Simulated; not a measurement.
Stress against strain in InSb

```xyz
4
Lattice="5.3570 0.0000 0.0000 0.0000 5.7120 0.0000 0.0000 0.0000 3.0630" Properties=species:S:1:pos:R:3 pbc="T T T"
In    0.0000    0.0000    0.0000
In    2.6785    2.8560    0.0000
Sb    2.6785    0.0000    2.5576
Sb    0.0000    2.8560    0.5054
```

Atoms are numbered in the order listed.

The geometry is COD entry 1525500, unchecked; take it as a test cell.

No spin–orbit coupling, which matters for the heavy atoms here.

These are results of an electronic-structure code, DFT, LDA, all-electron LAPW, scalar-relativistic, not measurements.

The runs use a Γ-centred 6×6×11 k mesh, Fermi–Dirac smearing of 0.08 eV, basis error target 1 meV/atom, no spin polarisation.

The strain is applied along the Cartesian axes of the cell as listed (the other components stay zero). Fractional coordinates are held (clamped ions).

σ is the change of stress from the unstrained cell, whose pressure is 11.57 GPa (positive in compression); in σ tension is positive, so slopes are stress–strain coefficients at that pressure. In a metal the k mesh adds noise.

Only quantities that a quadratic follows smoothly over the whole series are listed; rougher ones are left out.

| εzz | σzz (GPa) | σxx (GPa) |
| --- | --- | --- |
| -0.0300 | -5.27 | -1.80 |
| -0.0200 | -3.20 | -1.21 |
| -0.0100 | -1.48 | -0.60 |
| 0.0000 | 0.00 | 0.00 |
| 0.0200 | 2.22 | 1.25 |
| 0.0300 | 3.10 | 1.91 |

Q: Fit the series and read off the stiffness at zero strain.

A: Least-squares fits y = p0 + p1 x + p2 x² to the rows give σzz (GPa): p1 = 138, p2 = -1200; σxx (GPa): p1 = 61.7, p2 = 57. So C33 = 138 GPa and C13 = 62 GPa, for these axes.

Q: One run, at εzz = 0.0100, is withheld. Predict its row.

A: The fits give 1.27, 0.63; the run gave 1.22, 0.61.

Cost: 7 timed runs behind this (inputs of 4 atoms) needed 2.6 to 3.2 min of wall time each (median 2.6 min), on one thread of Arm Neoverse V2. Launch command: `dft run input.yaml --threads 1 --pin off --max-ram 6144MiB --backend cpu --events-out ev --progress --plain --runs-dir out`. The hosts were shared, so the times are rough. The program was a development build.
